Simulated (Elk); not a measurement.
P:

```
P
1.0
     1.64774   -5.46504    0.00000
     1.64774    5.46504    0.00000
     0.00000    0.00000    4.54364
P
4
Direct
  0.90414 0.09586 0.58882
  0.09586 0.90414 0.41118
  0.59586 0.40414 0.08882
  0.40414 0.59586 0.91118
```

Base run:

```yaml
Program: Elk 11.2.3 (patched build)
Functional: PBE
Potentials_or_basis: APW+lo
rgkmax: 8
k_mesh: 8 × 8 × 6
Occupations: fermi-dirac, width 0.05 eV
Spin: no spin polarisation
```

Its results: band gap on the k mesh 0.10 eV, direct.

**Question.** The run is repeated on the same cell with these changes: functional from PBE to TB-mBJ. What comes out?

**Answer.** Band gap on the k mesh 0.61 eV, direct.

Caveats: some core charge leaks from the spheres; this is a model potential without an energy functional, so only levels have meaning (some runs).

Wall-clock times with 4 atoms in the input: PBE band structure, 77 s; TB-mBJ band structure, 3.5 min. They ran on 8 threads of Arm Neoverse V2. The times give a sense of scale, and aren't a controlled comparison. The hosts were shared with other jobs.
